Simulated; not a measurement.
# Fe (P-1) in the unnamed code: convergence with wavefunction cutoff

Aim: find how far wavefunction cutoff must go before the results for Fe settle, at PBE. This setting moves, with any that are tied to it; all else stays.

All numbers are computed with the unnamed code; they aren't measurements. Logs are shortened: lines on timing, memory, paths and dates and some standing lists are left out, and cuts for length are marked.

**1. The cell of the first run**

The typed cell holds 1 atom: a = 2.782 Å, b = 2.496 Å, c = 2.463 Å, α = 65.81°, β = 55.56°, γ = 54.79°.

This isn't the form of Fe at room conditions, which is bcc.

The cell isn't the ideal one: cell strained at random at fixed volume.

**2. With wavefunction cutoff 400 eV**

input.yaml

```yaml
crystal:
  lattice:
    - [0.022659, 1.950637, 1.983711]
    - [1.540589, 0.037744, 1.963694]
    - [1.534376, 1.925584, 0.042032]
  atoms:
    - { symbol: Fe, position: [0.001463, -0.010658, 0.003231], spin: 3.0 }
hamiltonian:
  xc: pbe
  pseudopotentials: { kind: paw, source: jth }
magnetization:
  spin_polarized: true
kpoints:
  mp_grid: { grid: [9, 9, 9] }
scf:
  occupations: { method: gaussian, width: 0.1 }
output:
  forces: true
  stress: true
  eigenvalues: true
basis:
  ecutwfc: "400 eV"
```

Potentials or basis: JTH PAW.

The run is started by

```console
$ dft run input.yaml --threads 2 --pin off --max-ram 5632MiB --backend cpu --events-out ev --progress --plain --runs-dir out
```

The program printed:

```text
Warning: basis.ecutwfc = 400 eV is below the records' recommended 1320 eV, and the density's cutoff is lower with it unless basis.ecutrho_ratio is high enough to keep the records' density cutoff: compare with a run at a higher cutoff
Warning: the checks of this Fe dataset prove no rule for summing its radial tables, as where they were carried onto another mesh than they were made on, and Gregory's rule is taken, under which a leading mesh point left out moves its sums only by what lay on the interval it spanned. That does not make them correct, and they differ from Quantum ESPRESSO's on this file; a re-export a fraction of a mesh step off can move them. hamiltonian.pseudopotentials.radial_quadrature: simpson_from_first_knot sums it by `pw.x`'s rule; on a PAW file no value gives `pw.x`'s numbers. What more to know: hamiltonian.pseudopotentials.radial_quadrature, in the input reference
Warning: RAYON_NUM_THREADS=2 ignored (pool sized by the plan → 2); use --threads N
Engine: dft, x86_64-unknown-linux-gnu
Pseudopotentials: kind: paw
Pseudopotential: Fe, paw, valence charge 16, recommended cutoff 1320 eV (normal), Fe.paw
Functional definition: PBE
  parameter kappa = 0.804
  parameter beta = 0.06672455060314922
  exchange = pbe_x(kappa = kappa, mu = beta*pi^2/3)
  correlation = pbe_c(beta = beta)
Crystal: 1 atoms, lattice volume = 11.435 Å³
Basis set: ecut = 400 eV, 199 PW (Γ), exchange–correlation on 40×36×36 points (8 copies of the dense FFT grid, shifted against one another)
Bands: 14, of which v1, the nominal top of the filled ones, is band 8 counted from 1 (7 counted from 0)
Symmetry: 2 space group operations
Space group: P-1 (ITA 2), of the structure as read, at distance tolerance 2.3e-5 Å
Magnetic group: BNS 2.4 (UNI 4), of the structure as read, at distance tolerance 2.3e-5 Å
k-points: 365 of 729
Non-local potential: Fe, projectors of the file, l = 0: 2, l = 1: 2, l = 2: 2
PAW form: soft (Blöchl's): semilocal exchange-correlation on the pseudo side does not see the compensation charge
PAW one-centre angular grid: Fe, 590 points (default); XC on 64 Gauss nodes
Initial density: superposition of atomic densities (chi_scale 0.1, normalization cell)
Starting moments: Σ|m| = 3 μB on 1 of 1 site
Initial wavefunctions: pseudopotential atomic-orbital guess
Functional: x = pbe(κ = 0.804, μ = 0.2195149727645171), c = pbe(β = 0.06672455060314922)
SCF iter   1: F=—  HF=-4480.092669 eV  |F-HF|=—  |Δ(HF+E_count)|=         —  Δρ=1.25e-1 (↑1.25e-1 ↓6.40e-2)  dr2=2.58e0  dr2_m=3.15e-1  M=2.099 μB ∫|m|=2.102 μB  β_m=0.30  ethr=3.10e-3  ⟨swp⟩=5.0  Hψ=56181  notcnv=0
Mixer restart at iter 1: flushing history
preconditioner: auto → none  [metal: Δε(μ)=0.004 eV  Ē_g=14.888 eV  σ=0.100 eV  W_gap=0.02  n_scr=0 (ndim 8)  ℏωp=31.1 eV  f_vac=0.000  D(μ)=0.94/eV (n_scr^D=12)]
SCF iter   2: F=—  HF=-4479.662380 eV  |F-HF|=—  |Δ(HF+E_count)|=   4.30e-1  Δρ=2.93e-2 (↑2.93e-2 ↓2.92e-2)  dr2=1.08e-1  dr2_m=5.30e-2  M=2.255 μB ∫|m|=2.275 μB  β_m=0.32  ethr=3.10e-3  ⟨swp⟩=2.3  Hψ=24802  notcnv=0  defer=899
SCF iter   3: F=—  HF=-4479.701273 eV  |F-HF|=—  |Δ(HF+E_count)|=   3.89e-2  Δρ=2.04e-2 (↑1.86e-2 ↓2.04e-2)  dr2=3.90e-2  dr2_m=2.57e-2  M=2.235 μB ∫|m|=2.276 μB  β_m=0.62  ethr=6.76e-4  ⟨swp⟩=1.5  Hψ=14823  notcnv=0  defer=898
SCF iter   4: F=—  HF=-4479.743168 eV  |F-HF|=—  |Δ(HF+E_count)|=   4.19e-2  Δρ=5.28e-3 (↑5.28e-3 ↓1.96e-3)  dr2=1.32e-3  dr2_m=1.28e-3  M=2.200 μB ∫|m|=2.297 μB  β_m=0.81  ethr=2.44e-4  ⟨swp⟩=2.5  Hψ=17160  notcnv=0  defer=927
SCF iter   5: F=—  HF=-4479.743189 eV  |F-HF|=—  |Δ(HF+E_count)|=   2.08e-5  Δρ=4.26e-4 (↑2.79e-4 ↓4.26e-4)  dr2=8.68e-6  dr2_m=1.10e-5  M=2.192 μB ∫|m|=2.296 μB  β_m=0.83  ethr=8.24e-6  ⟨swp⟩=1.7  Hψ=14142  notcnv=0  defer=927
SCF iter   6: F=—  HF=-4479.743220 eV  |F-HF|=—  |Δ(HF+E_count)|=   3.06e-5  Δρ=8.41e-5 (↑6.47e-5 ↓8.41e-5)  dr2=8.23e-8  dr2_m=5.48e-7  M=2.192 μB ∫|m|=2.298 μB  β_m=0.91  ethr=5.42e-8  ⟨swp⟩=2.3  Hψ=14725  notcnv=0  defer=927
SCF iter   7: F=—  HF=-4479.743221 eV  |F-HF|=—  |Δ(HF+E_count)|=   8.35e-7  Δρ=1.81e-5 (↑1.81e-5 ↓1.60e-5)  dr2=4.02e-9  dr2_m=2.86e-8  M=2.192 μB ∫|m|=2.298 μB  β_m=0.96  ethr=5.15e-10  ⟨swp⟩=2.0  Hψ=15113  notcnv=0  defer=927
SCF iter   8: F=-4479.743221 eV  HF=-4479.743221 eV  |F-HF|=3.57e-9  |Δ(HF+E_count)|=   8.50e-9  Δρ=4.49e-6 (↑4.49e-6 ↓3.32e-6)  dr2=3.61e-9  dr2_m=5.62e-10  M=2.192 μB ∫|m|=2.298 μB  ethr=2.51e-11  ⟨swp⟩=5.6  Hψ=45040  notcnv=0
SCF 1 converged in 8 iterations: F = -4479.743221 eV  dr2 = 3.61e-9
SCF converged after 8 iterations
Magnetization: 2.1919 μB (9.0960 up, 6.9040 down)
Absolute magnetization: 2.2981 μB (∫|ρ↑−ρ↓|, with the PAW one-centre terms)
Spin contamination: 0.0344 ħ² per cell (⟨S²⟩ above its minimum at these occupations)
Per-site moments (μB) at R_I (Å): [(2.231208551012431, 1.0073509958333156)]
Free energy (F): -4479.743221 eV
Harris-Foulkes:  -4479.743221 eV  (|F-HF|=3.57e-9)
Internal energy: -4479.738627 eV  (E = F + TS)
E sigma→0 (E₀):  -4479.740924 eV
Entropy (-TS):   -0.004594 eV (-4.594 meV/atom)
Fermi energy:    20.065922 eV
--- Per-component energies (eV) ---
  E_band       = -187.212702
  E_kinetic    = 330.427389
  E_local      = -1596.856815  (includes V_loc(G=0)·N_el)
  E_nonlocal   = -264.231131
  E_hartree    = 642.876687
  E_xc         = -92.874388
  E_vxc        = -120.986096  (∫ρ·V_xc dr)
  E_paw        = -1136.476023  (= ΣΔE_a)
  E_vpaw       = 178.682773  (= ΣTr[D̂ρ^β])
  E_aug_tail   = 0.000869  (compensation charges beyond the density's cutoff)
  E_ewald      = -2362.605215
  E_smearing   = -0.004594  (= −TS)
  E_closure    = 0.000000  (closes the sum)
  Σ components = -4479.743221   (vs F -4479.743221, Δ=0.00e0)
--- Forces (eV/Å), atoms counted from 1 ---
  atom   1  Fe     0.00000000     0.00000000     0.00000000
  max |Σ_I F_I| component: 0.00e0 eV/Å
--- Stress (GPa, compression-positive) ---
       -8.284588      -0.943033      -1.198392
       -0.943037       3.821191      -1.802713
       -1.198393      -1.802708       0.641544
  P = ⅓ Tr σ = -1.2740 GPa (-12.740 kbar)
--- Band table (eV; the first three rows and the last of 730) ---
  k-point 0 ↑: bands = ["-68.0480", "-33.8391", "-33.8128", "-33.7973", "11.5626", "17.5443", "17.7655", "18.1434", "18.6332", "19.1659", "43.1765", "44.8200", "45.8505", "49.1254"]
  k-point 1 ↑: bands = ["-68.0391", "-33.8605", "-33.8501", "-33.8056", "12.0597", "17.5884", "17.7535", "18.2123", "18.6129", "19.0852", "41.6549", "43.7594", "44.4761", "47.8472"]
  k-point 2 ↑: bands = ["-68.0161", "-33.9842", "-33.8825", "-33.8135", "13.4002", "17.4100", "17.5915", "18.6589", "18.7850", "19.0289", "36.8428", "41.6377", "43.7268", "45.9637"]
  k-point 364 ↓: bands = ["-65.3175", "-31.6758", "-31.3632", "-31.2569", "16.6651", "19.2701", "19.2858", "20.7457", "22.4837", "22.9878", "28.8366", "39.1798", "40.1691", "45.6900"]
```

Run time: 2.9 s. Hardware: 2 threads of Intel Xeon 6975P-C (Granite Rapids), shared host; peak memory 0.4 GiB.

Results:

```
Free energy            : -4479.7432 eV
Pressure               : -1.3 GPa
Band gap on the k mesh : none (metal or under the smearing width)
Net moment             : 2.19 μB per cell
Absolute moment        : 2.30 μB per cell
Site moments           : Fe +2.23 μB
```

**3. With wavefunction cutoff 500 eV**

input.yaml: that of step 2 with these lines changed.

```diff
@@ -21,2 +21,2 @@
 basis:
-  ecutwfc: "400 eV"
+  ecutwfc: "500 eV"
```

Potentials or basis: JTH PAW.

The run is started by

```console
$ dft run input.yaml --threads 2 --pin off --max-ram 5632MiB --backend cpu --events-out ev --progress --plain --runs-dir out
```

Wall time 3.4 s (2 threads of Intel Xeon 6975P-C (Granite Rapids), shared host); peak memory 0.44 GiB.

What came out:

```
Free energy            : -4479.9061 eV
Pressure               : -1.0 GPa
Band gap on the k mesh : none (metal or under the smearing width)
Net moment             : 2.20 μB per cell
Absolute moment        : 2.30 μB per cell
Site moments           : Fe +2.24 μB
```

**4. With wavefunction cutoff 600 eV**

input.yaml: that of step 3 with these lines changed.

```diff
@@ -21,2 +21,2 @@
 basis:
-  ecutwfc: "500 eV"
+  ecutwfc: "600 eV"
```

The run is started by

```console
$ dft run input.yaml --threads 2 --pin off --max-ram 5632MiB --backend cpu --events-out ev --progress --plain --runs-dir out
```

It took 3.9 s on 2 threads of Intel Xeon 6975P-C (Granite Rapids), shared host; peak memory 0.47 GiB.

What came out:

```
Free energy            : -4479.9919 eV
Pressure               : -1.2 GPa
Band gap on the k mesh : none (metal or under the smearing width)
Net moment             : 2.20 μB per cell
Absolute moment        : 2.30 μB per cell
Site moments           : Fe +2.24 μB
```

**5. With wavefunction cutoff 700 eV**

input.yaml: that of step 4 with these lines changed.

```diff
@@ -21,2 +21,2 @@
 basis:
-  ecutwfc: "600 eV"
+  ecutwfc: "700 eV"
```

The run is started by

```console
$ dft run input.yaml --threads 2 --pin off --max-ram 5632MiB --backend cpu --events-out ev --progress --plain --runs-dir out
```

Run time: 4.5 s. Hardware: 2 threads of Intel Xeon 6975P-C (Granite Rapids), shared host; peak memory 0.51 GiB.

Results:

* Free energy: -4480.0005 eV
* Pressure: -1.2 GPa
* Band gap on the k mesh: none (metal or under the smearing width)
* Net moment: 2.20 μB per cell
* Absolute moment: 2.31 μB per cell
* Site moments: Fe +2.24 μB

**6. With wavefunction cutoff 850 eV**

input.yaml: that of step 5 with these lines changed.

```diff
@@ -21,2 +21,2 @@
 basis:
-  ecutwfc: "700 eV"
+  ecutwfc: "850 eV"
```

Potentials or basis: JTH PAW.

The run is started by

```console
$ dft run input.yaml --threads 2 --pin off --max-ram 5632MiB --backend cpu --events-out ev --progress --plain --runs-dir out
```

Wall time 5.2 s (2 threads of Intel Xeon 6975P-C (Granite Rapids), shared host); peak memory 0.57 GiB.

Results (log left out):

* Free energy: -4480.0077 eV
* Pressure: -1.2 GPa
* Band gap on the k mesh: none (metal or under the smearing width)
* Net moment: 2.20 μB per cell
* Absolute moment: 2.31 μB per cell
* Site moments: Fe +2.24 μB

**7. With wavefunction cutoff 1000 eV**

input.yaml: that of step 6 with these lines changed.

```diff
@@ -21,2 +21,2 @@
 basis:
-  ecutwfc: "850 eV"
+  ecutwfc: "1000 eV"
```

The run is started by

```console
$ dft run input.yaml --threads 2 --pin off --max-ram 5632MiB --backend cpu --events-out ev --progress --plain --runs-dir out
```

Wall time 6 s (2 threads of Intel Xeon 6975P-C (Granite Rapids), shared host); peak memory 0.64 GiB.

It converged, with:

```
Free energy            : -4480.0140 eV
Pressure               : -1.2 GPa
Band gap on the k mesh : none (metal or under the smearing width)
Net moment             : 2.20 μB per cell
Absolute moment        : 2.31 μB per cell
Site moments           : Fe +2.24 μB
```

**8. With wavefunction cutoff 1200 eV**

input.yaml: that of step 7 with these lines changed.

```diff
@@ -21,2 +21,2 @@
 basis:
-  ecutwfc: "1000 eV"
+  ecutwfc: "1200 eV"
```

The run is started by

```console
$ dft run input.yaml --threads 2 --pin off --max-ram 5632MiB --backend cpu --events-out ev --progress --plain --runs-dir out
```

Wall time 7.2 s (2 threads of Intel Xeon 6975P-C (Granite Rapids), shared host); peak memory 0.74 GiB.

Results (log left out):

- Free energy: -4480.0148 eV
- Pressure: -1.2 GPa
- Band gap on the k mesh: none (metal or under the smearing width)
- Net moment: 2.20 μB per cell
- Absolute moment: 2.31 μB per cell
- Site moments: Fe +2.24 μB

**9. With wavefunction cutoff 1400 eV**

input.yaml: that of step 8 with these lines changed.

```diff
@@ -21,2 +21,2 @@
 basis:
-  ecutwfc: "1200 eV"
+  ecutwfc: "1400 eV"
```

Potentials or basis: JTH PAW.

The run is started by

```console
$ dft run input.yaml --threads 2 --pin off --max-ram 5632MiB --backend cpu --events-out ev --progress --plain --runs-dir out
```

Wall time 10 s (2 threads of Intel Xeon 6975P-C (Granite Rapids), shared host); peak memory 0.83 GiB.

It converged, with:

- Free energy: -4480.0159 eV
- Pressure: -1.2 GPa
- Band gap on the k mesh: none (metal or under the smearing width)
- Net moment: 2.20 μB per cell
- Absolute moment: 2.31 μB per cell
- Site moments: Fe +2.24 μB

**10. With wavefunction cutoff 1700 eV**

input.yaml: that of step 9 with these lines changed.

```diff
@@ -21,2 +21,2 @@
 basis:
-  ecutwfc: "1400 eV"
+  ecutwfc: "1700 eV"
```

The run is started by

```console
$ dft run input.yaml --threads 2 --pin off --max-ram 5632MiB --backend cpu --events-out ev --progress --plain --runs-dir out
```

Wall time 12 s (2 threads of Intel Xeon 6975P-C (Granite Rapids), shared host); peak memory 0.97 GiB.

It converged, with:

```
Free energy            : -4480.0162 eV
Pressure               : -1.2 GPa
Band gap on the k mesh : none (metal or under the smearing width)
Net moment             : 2.20 μB per cell
Absolute moment        : 2.31 μB per cell
Site moments           : Fe +2.24 μB
```

**11. Result**

```csv
wavefunction cutoff,"energy less the tightest run, at zero smearing (meV/atom)",pressure (GPa),SCF cycles,CPU time (s),peak memory (GiB)
400 eV,272.99,-1.27,8,5.2,0.4
500 eV,110.15,-0.98,8,6.2,0.44
600 eV,24.30,-1.21,8,7.1,0.47
700 eV,15.69,-1.21,8,8.3,0.51
850 eV,8.55,-1.23,8,9.6,0.57
1000 eV,2.19,-1.24,8,11,0.64
1200 eV,1.39,-1.24,8,13,0.74
1400 eV,0.36,-1.24,8,19,0.83
1700 eV,0.00,-1.24,8,23,0.97
```

Against the tightest run, the energy stays within 1 meV/atom from 1400 eV on; the pressure stays within 0.1 GPa from 600 eV on. The tightest run that finished is the yardstick and may itself not be fully converged.
